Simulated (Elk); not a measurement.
# Core levels of Si

```yaml
crystal:
  lattice:
    - [-2.37137, 2.37137, 1.32927]
    - [2.37137, -2.37137, 1.32927]
    - [2.37137, 2.37137, -1.32927]
  atoms:
    - { symbol: Si, position: [0.25000, 0.75000, 0.50000] }
    - { symbol: Si, position: [0.50000, 0.50000, 0.00000] }
```

Atom numbers follow the list: Si1, Si2.

Conventional cell: a = 4.743 Å, b = 4.743 Å, c = 2.659 Å, α = 90.00°, β = 90.00°, γ = 90.00°. Around Si (atom 1) lie 6 Si at 2.46 to 2.66 Å.

Structure from Materials Project entry mp-92 (possibly hypothetical), not relaxed further.

Computed with Elk 11.2.3 with local patches, DFT, PBE, all-electron APW+lo, Dirac cores, scalar-relativistic bands.

The runs use a Γ-centred 14×14×14 k mesh, Fermi–Dirac smearing of 0.0544 eV, R·Kmax = 8 on the mean sphere radius, lmax = 10, no spin polarisation; local orbitals for empty d or f shells were added to the species files; no run of a second program bears this one out, and levels, gaps and moments can depend on Elk's basis and start.

Levels are Kohn–Sham eigenvalues in eV below the Fermi level. Cores are solved by the Dirac equation on point nuclei, without Breit or QED terms; the bands are scalar-relativistic. These are initial-state values: measured binding energies are usually larger (except deep s levels of the heaviest atoms), while splittings and shifts carry over better.

Si1 (sphere radius 2.14 bohr, 12.09 e inside): 1s 1780.56, 2s 134.36, 2p1/2 90.83, 2p3/2 90.19

Task: What are the spin–orbit splittings of the core shells of Si1?

Result: 2p 0.64 eV.

Shifts from these values (positive: deeper below the Fermi level) under changes of the run:

| change | Si1 1s (eV) | Si1 2p3/2 (eV) |
| --- | --- | --- |
| volume scaled by 0.94 | ? | -0.07 |
| volume scaled by 0.98 | -0.04 | -0.02 |
| volume scaled by 1.01 | +0.02 | +0.01 |
| volume scaled by 1.04 | +0.07 | +0.04 |
| volume scaled by 0.96 | -0.08 | -0.05 |
| volume scaled by 0.99 | -0.02 | -0.01 |
| volume scaled by 1.02 | +0.04 | +0.02 |
| volume scaled by 1.06 | +0.10 | +0.06 |

Task: What belongs in the row "volume scaled by 0.94", column "Si1 1s (eV)"?

Result: -0.12.

Timing: 9 timed runs behind this (inputs of 2 atoms) took 1.7 to 2.4 min of wall time each (median 1.9 min), on one thread of Arm Neoverse N1. Launch command: `OMP_NUM_THREADS=1 elk`. The hosts were shared with other jobs, which can slow a run.
